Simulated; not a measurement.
(021) slab cut from the bulk of TiAl₂, 15 Å of vacuum:

```
CELL_PARAMETERS angstrom
3.93327 0.00000 0.00000
-1.96664 7.27767 0.00000
0.00000 0.00000 27.75243
ATOMIC_POSITIONS crystal
Al 0.57582 0.15163 0.27025
Ti 0.76034 0.52067 0.29290
Al 0.95534 0.91069 0.31193
Al 0.15163 0.30326 0.33052
Al 0.34792 0.69583 0.34910
Ti 0.54293 0.08585 0.36813
Al 0.72745 0.45489 0.39079
Ti 0.91197 0.82393 0.41344
Al 0.10697 0.21395 0.43247
Al 0.30326 0.60652 0.45106
Al 0.49955 0.99910 0.46964
Ti 0.69456 0.38911 0.48867
Al 0.87908 0.75815 0.51133
Ti 0.06360 0.12719 0.53399
Al 0.25860 0.51721 0.55301
Al 0.45489 0.90978 0.57160
Al 0.65118 0.30236 0.59018
Ti 0.84619 0.69237 0.60921
Al 0.03071 0.06141 0.63187
Ti 0.21523 0.43045 0.65453
Al 0.41023 0.82047 0.67355
Al 0.60652 0.21304 0.69214
Al 0.80281 0.60562 0.71073
Ti 0.99782 0.99563 0.72975
```

These are results of DFT PBE, scalar-relativistic, plane waves, PAW, not measurements. Cutoff 420 eV; k points 9×5×1 on the computed 24-atom cell (Γ-centred); Gaussian smearing, width 0.10 eV; no spin polarisation. A dipole correction removes the field between periodic images along c.

This base run converges in 9 iterations with a largest force of 1.105 eV/Å and a work function of 3.27 eV on the top face.

One setting at a time is then changed, some of them on purpose to poor values; changes count from the base run, energies are extrapolated to zero smearing, atoms stay where they are, a change of functional drops any dispersion correction, and risky runs are capped at 50 to 100 iterations.

Task: What does each change do? at most 5 SCF iterations; field of 1.5 V/Å along c; cutoff 700 eV; functional LDA; cutoff 120 eV; cutoff 200 eV; cutoff 360 eV.

Result:
```json
{"change": "at most 5 SCF iterations", "outcome": "not converged", "SCF iterations": "5", "ΔE (meV/atom)": "", "Δφ top (eV)": "", "largest force (eV/Å)": "", "largest change of a force (eV/Å)": ""}
{"change": "field of 1.5 V/Å along c", "outcome": "converged with warnings", "SCF iterations": "18", "ΔE (meV/atom)": "-125.9", "Δφ top (eV)": "", "largest force (eV/Å)": "0.787", "largest change of a force (eV/Å)": "0.350"}
{"change": "cutoff 700 eV", "outcome": "converged", "SCF iterations": "9", "ΔE (meV/atom)": "-0.8", "Δφ top (eV)": "0.00", "largest force (eV/Å)": "1.106", "largest change of a force (eV/Å)": "0.001"}
{"change": "functional LDA", "outcome": "converged", "SCF iterations": "9", "ΔE (meV/atom)": "", "Δφ top (eV)": "+0.23", "largest force (eV/Å)": "1.540", "largest change of a force (eV/Å)": "0.447"}
{"change": "cutoff 120 eV", "outcome": "converged with warnings", "SCF iterations": "14", "ΔE (meV/atom)": "+18291.9", "Δφ top (eV)": "+0.81", "largest force (eV/Å)": "6.004", "largest change of a force (eV/Å)": "5.550"}
{"change": "cutoff 200 eV", "outcome": "converged with warnings", "SCF iterations": "10", "ΔE (meV/atom)": "+2037.0", "Δφ top (eV)": "+0.09", "largest force (eV/Å)": "1.298", "largest change of a force (eV/Å)": "0.468"}
{"change": "cutoff 360 eV", "outcome": "converged with warnings", "SCF iterations": "9", "ΔE (meV/atom)": "+4.8", "Δφ top (eV)": "0.00", "largest force (eV/Å)": "1.106", "largest change of a force (eV/Å)": "0.004"}
```

In some of the runs (field 1.5, cutoff 120, cutoff 200) charge leaks into the vacuum, so their work functions can be off.

Cost: 8 runs of about 13 core-minutes in all, on AMD EPYC 9R45 (Zen 5) (shared hosts).